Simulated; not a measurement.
# Formation energy of LaB2C2

Method: PBE, scalar-relativistic; no spin polarisation; PAW, 420 eV, Γ-centred 6×6×6 mesh, 0.05 eV Gaussian smearing; PAW files: the program's generated set soft_2.

The chain of runs began from a cell as deposited in COD, expanded in volume.

Symmetry: P4/mbm, No. 127, tetragonal system. The conventional cell has a = 5.399 Å, b = 5.399 Å, c = 3.992 Å, α = 90.00°, β = 90.00°, γ = 90.00°. La (site symmetry 4/m) has 8 C at 2.84 Å and 8 B at 2.89 Å as nearest neighbours. B (site symmetry m2m) has 3 C at 1.54 to 1.62 Å as nearest neighbours. Around C (site symmetry m2m) lie 3 B at 1.54 to 1.62 Å. (Shells end 15 % past the nearest neighbour.)

The elements were computed in their standard states with the same datasets, cutoff and functional. Absolute energies hang on the potentials; compare differences alone.

Energy of the relaxed cell (10 atoms, smearing extrapolated to zero): -14132.003 eV. Elements, in eV/atom: La -6250.096, B -155.914, C -250.944.

Q: What is the formation energy?

A: [-14132.003 − (2 × -6250.096 + 4 × -155.914 + 4 × -250.944)] / 10 = -0.44 eV/atom, or -42 kJ per mole of atoms.

The value is for 0 K, without zero-point energy. A negative value shows stability against the elements alone, not against other compounds or structures.

Spin–orbit coupling, which matters for such heavy elements, is left out.

Cost: the PBE single point behind this (10 atoms in its input) took 25 s of wall time on 4 threads of Arm Neoverse N1, with a peak memory of 0.67 GiB. Launch command: `dft run input.yaml --threads 4 --pin off --max-ram 8192MiB --backend cpu --events-out ev --progress --plain --runs-dir out`. The host was shared, and the program was a development build.
